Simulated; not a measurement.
The system is BiRh.

```
Bi Rh
1.0
     4.09400    0.00000    0.00000
    -2.04700    3.54551    0.00000
     0.00000    0.00000    5.66300
Bi Rh
2 2
Direct
  0.66667 0.33333 0.75000
  0.33333 0.66667 0.25000
  0.00000 0.00000 0.50000
  0.00000 0.00000 0.00000
```

| Property | Result |
| --- | --- |
| Program | unnamed code |
| Task | relaxation of cell and atoms |
| Functional | PBEsol |
| Dispersion | D3(BJ)-ATM |
| Potentials or basis | built-in PAW |
| Cutoff | 420 eV (not typed: the program's choice for these potentials) |
| k mesh | 8 × 8 × 5 |
| Occupations | fermi-dirac, width 0.05 eV |
| Spin | no spin polarisation |

At the start: volume 20.55 Å³/atom.

Question: Where does the relaxation end?

Answer: It ends after 4 steps and the volume is 20.03 Å³/atom (-2.5 %); space group P6_3/mmc (No. 194, to 0.05 Å).

Step by step:
| step | energy change (eV) | largest force (eV/Å) | volume (Å³) |
| --- | --- | --- | --- |
| 1 | 0.0000 | 0.0000 | 82.20 |
| 2 | -0.0246 | 0.0000 | 80.33 |
| 3 | -0.0250 | 0.0000 | 80.12 |
| 4 | -0.0241 | 0.0000 | 80.12 |

Final structure:
```
Bi Rh
1.0
     4.06598    0.00000    0.00000
    -2.03299    3.52124    0.00000
     0.00000    0.00000    5.59628
Bi Rh
2 2
Direct
  0.66667 0.33333 0.75000
  0.33333 0.66667 0.25000
  0.00000 0.00000 0.50000
  0.00000 0.00000 0.00000
```

Caveat: the plane-wave basis is chosen anew once the cell has moved, so the energies of steps on either side of that aren't comparable; pairwise dispersion overbinds metals, which lowers pressure and volume; the PAW data sets come from PBE, with cores solved anew for the run's functional, which leaves a small shift of forces and pressure.

Run time: a run of the calculation behind this (4 atoms in its input) took 22 s (wall time) on one thread of Intel Xeon at 2.3 GHz, with a peak memory of 0.43 GiB. Command: `dft run input.yaml --threads 1 --pin off --max-ram 3584MiB --backend cpu --events-out ev --progress --plain --runs-dir out`. The host was shared, so the time is rough. The program was a development build.
